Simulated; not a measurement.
## Relativistic treatment of EuP

```yaml
crystal:
  lattice:
    - [0.00000, 2.95807, 2.95807]
    - [2.95807, 0.00000, 2.95807]
    - [2.95807, 2.95807, 0.00000]
  atoms:
    - { symbol: Eu, position: [0.00000, 0.00000, 0.00000] }
    - { symbol: P, position: [0.50000, 0.50000, 0.50000] }
```

Atoms are numbered in the order listed.

Conventional cell: a = 5.916 Å, b = 5.916 Å, c = 5.916 Å, α = 90.00°, β = 90.00°, γ = 90.00°. Eu (atom 1) has 6 P at 2.96 Å as nearest neighbours. P (atom 2) is surrounded by 6 Eu at 2.96 Å.

Structure from Materials Project entry mp-20300 (possibly hypothetical), not relaxed further.

Where the f shell is localised, expect the real compound to differ from this run without U.

The magnetic state is the one reached from the start moments; no search over orders was made, so it needn't be the ground state.

One fixed cell is solved with PBEsol by LAPW (all electrons) under different relativistic treatments. Pressure is positive in compression.

Settings: a Γ-centred 10×10×10 k mesh, Fermi–Dirac smearing of 0.05 eV, basis error target 0.25 meV/atom, spin-polarised from start moments Eu1 7 μB.

(1) One of the runs gave P (GPa) = -4.58, lowest level at Γ above −25 eV, from the valence-band top or, without a gap, the Fermi level (eV) = -21.57. Which setting was it?
A. with spin–orbit coupling
B. non-relativistic
C. scalar-relativistic

Answers

(1) A. The full set:
```csv
setting,P (GPa),"lowest level at Γ above −25 eV, from the valence-band top or, without a gap, the Fermi level (eV)"
scalar-relativistic,-4.29,-19.18
non-relativistic,2.46,-16.42
with spin–orbit coupling,-4.58,-21.57
```

Run times: 3 timed runs behind this (inputs of 2 atoms) needed 50 s to 14 min of wall time each, on one thread (processor not recorded). The program was a development build.
